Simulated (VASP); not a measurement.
Here is a VASP 6.6.1 calculation.

INCAR

```
SYSTEM = GaP
PREC     = Accurate       ! precision mode
ENCUT    = 600            ! plane-wave cutoff, eV
EDIFF    = 1E-6           ! SCF threshold, eV
ISMEAR   = -1             ! smearing method
SIGMA    = 0.05           ! smearing width, eV
LREAL    = .False.        ! projectors in reciprocal space
LASPH    = .True.         ! aspherical terms in the spheres
NELM     = 60             ! most SCF steps
ALGO     = Normal         ! electronic algorithm
ISIF     = 3              ! what is computed and relaxed
LWAVE    = .False.        ! write WAVECAR
LCHARG   = .False.        ! write CHGCAR
GGA      = B5             ! functional
ALDAX    = 1.0          
AGGAX    = 1.0          
AGGAC    = 1.0          
ALDAC    = 0.0          
IVDW     = 11             ! dispersion correction
VDW_S6   = 1.0          
VDW_S8   = 1.682        
VDW_SR   = 1.094        
VDW_SR8  = 1.0          
IBRION   = 2              ! ionic algorithm
NSW      = 40             ! ionic steps
EDIFFG   = -0.01          ! ionic threshold
```

Contents of KPOINTS:

```
regular mesh
0
Gamma
  8 8 4
  0 0 0
```

The input POSCAR:

```
GaP
1.0
    3.8417188846      0.0000000000      0.0000000000
   -1.9208594423      3.3270261483      0.0000000000
    0.0000000000      0.0000000000      6.3329327300
Ga P
2 2
Direct
    0.3333333333      0.6666666667      0.0000544900
    0.6666666667      0.3333333333      0.5000544900
    0.3333333333      0.6666666667      0.3739455100
    0.6666666667      0.3333333333      0.8739455100
```

Potentials or basis: VASP PAW PBE potentials, release 64 (Ga_d, P).

Run with:

```sh
$ cat potpaw_PBE.64/Ga_d/POTCAR potpaw_PBE.64/P/POTCAR > POTCAR
$ mpirun -np 1 vasp_std > vasp.out
```

(1) What does it give for the band gap on the k mesh?

(2) Predict the relaxed volume.

(3) What does it give for the relaxed cell?

Answers

(1) 1.33 eV, direct.

(2) 21.13 Å³/atom.

(3) a = 3.891 Å, b = 3.891 Å, c = 6.445 Å, α = 90.00°, β = 90.00°, γ = 120.00°.

Caveat: the PAW data sets were made with another functional, which shifts forces and pressure a little.

Timing: the BLYP+D3 cell relaxation behind this (4 atoms in its input) needed 2.8 min of wall time on one MPI rank of Intel Xeon 6975P-C (Granite Rapids). The host was shared with other jobs.
